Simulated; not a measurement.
## Rb2MoS4 — ⁸⁷Rb nuclear quadrupole resonance

Cell: a refined structure from the COD, its atoms then relaxed with PBE in this cell.

Space group Pnma (No. 62); a = 9.6596, b = 7.0354, c = 12.4360 Å.

```csv
site,Wyckoff,site symmetry,x,y,z
Rb1,4c,.m.,0.4621,0.7500,0.6661
Rb5,4c,.m.,0.1567,0.7500,0.3939
Mo,4c,.m.,0.7467,0.7500,0.4249
S13,4c,.m.,0.5220,0.7500,0.3937
S17,4c,.m.,0.7906,0.7500,0.5981
S21,8d,1,0.8411,0.4981,0.3522
```

One atom of each set is listed.

Computed with an electronic-structure code: DFT, PBE, plane waves and PAW, scalar-relativistic, 420 eV cutoff, Γ-centred 3×4×3 k-points, Fermi–Dirac smearing 0.02 eV.

⁸⁷Rb: I = 3/2, Q = 133.5 mb (year-2017 value). Static lattice, zero field.

Sites with a gradient: Rb1 (4 atoms; 9 S at 3.28–3.60 Å); Rb5 (4 atoms; 11 S at 3.53–4.35 Å; also 4 Mo at 3.98–4.28 Å, 3 Rb at 4.49–4.66 Å).

Q: The simulated spectrum has lines at 1.12, 3.90 MHz. Sort them into the sets that belong together, and say which site each set most likely comes from.

A: For I = 3/2 there is one line, ν = (|C_Q|/2)(1 + η²/3)^½. Rb1: 3.90 MHz (|C_Q| = 7.73 MHz, η = 0.23). Rb5: 1.12 MHz (|C_Q| = 1.97 MHz, η = 0.93).

The sites follow from the calculation. At Rb1 V_zz points along its shortest bond, to S (within 6°). Like point charges on the first shell alone (each adding as 1/d³) would give the same order.

Without spin–orbit coupling (the program notes it for Rb) the gradients can shift by some per cent, and by up to a factor of two, as the program warns.

Cost: the run behind this (28 atoms in its input) took 6 min on one thread of Arm Neoverse V1, with a peak memory of 1.7 GiB. The command was `dft run input.yaml --threads 1 --pin off --max-ram 3072MiB --backend cpu --events-out ev --progress --plain --runs-dir out`. The host was shared, so the time is rough. The program was a development build.
